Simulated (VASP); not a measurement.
Runs of VASP 6.6.1 on SmCo5. The structure is hexagonal, space group P6/mmm (No. 191). Conventional cell: a = 5.002 Å, b = 5.002 Å, c = 3.964 Å, α = 90.00°, β = 90.00°, γ = 120.00°. Around Sm (site symmetry 6/mmm) lie 18 Co at 2.89 to 3.19 Å. Co (site symmetry mmm) is surrounded by 8 Co at 2.45 to 2.50 Å. Co (site symmetry -6m2) is surrounded by 6 Co at 2.45 Å. 

```tsv
task	level	potentials or basis	cell	cutoff (eV)	smearing	gap on the mesh (eV)	pressure (GPa)	moment (μB)	relaxed volume (Å³/atom)
band structure	PBE	VASP PAW PBE potentials, release 64 (Sm_3, Co), 4f in core	as given	520	fermi-dirac 0.05 eV	-	(b)	(c)	-
relaxation of cell and atoms	optPBE-vdW	VASP PAW PBE potentials, release 64 (Sm, Co)	relaxed	600	fermi-dirac 0.05 eV	none	0.0	12.71	(a)
single point	PBE	VASP PAW PBE potentials, release 64 (Sm, Co)	as given	520	gaussian 0.015 eV	none	-1.4	12.84	-
single point	PBE	VASP PAW PBE potentials, release 64 (Sm, Co)	as given	520	gaussian 0.012 eV	none	-0.8	13.08	-
band structure	PBE	VASP PAW PBE potentials, release 64 (Sm, Co)	as given	500	fermi-dirac 0.05 eV	-	-1.2	12.94	-
relaxation of cell and atoms	PBE	VASP PAW PBE potentials, release 64 (Sm_3, Co), 4f in core	relaxed	600	fermi-dirac 0.05 eV	none	0.0	7.10	14.06
```

Alike in all rows: spin collinear, ferromagnetic start; k mesh 6 × 6 × 7.

Problem. Fill in the values left out.

Solution. (a) 14.25; (b) -2.5; (c) 7.14.

Caveats: the magnetic or orbital state may not be the lowest; spin-orbit coupling is left out, which moves the levels of the heavy elements; without U or exact exchange the f levels are misplaced, which can close gaps and shift moments and volumes (some runs); the 4f electrons are frozen in the core as for a trivalent ion, so they carry no moment and show no levels (some runs); the PAW data sets were made with another functional, which shifts forces and pressure a little (some runs).

A k mesh can miss the band edges, and the runs leave out spin-orbit coupling on Sm.

A gap of «none» marks a metal or a gap under the smearing width.

The runs don't all hold the same shells in valence.

Wall time of the runs with 6 atoms in the input: PBE cell relaxation, 9.2 min; PBE band structure (2 runs), 16 to 24 min each; PBE single point (2 runs), 23 min each; optPBE-vdW cell relaxation, 42 min. They ran on one MPI rank of various AMD EPYC and Intel Xeon processors. Launch command: `mpirun -np 1 vasp_std > vasp.out`. This isn't a like-for-like benchmark. The hosts were shared, so the times are rough.
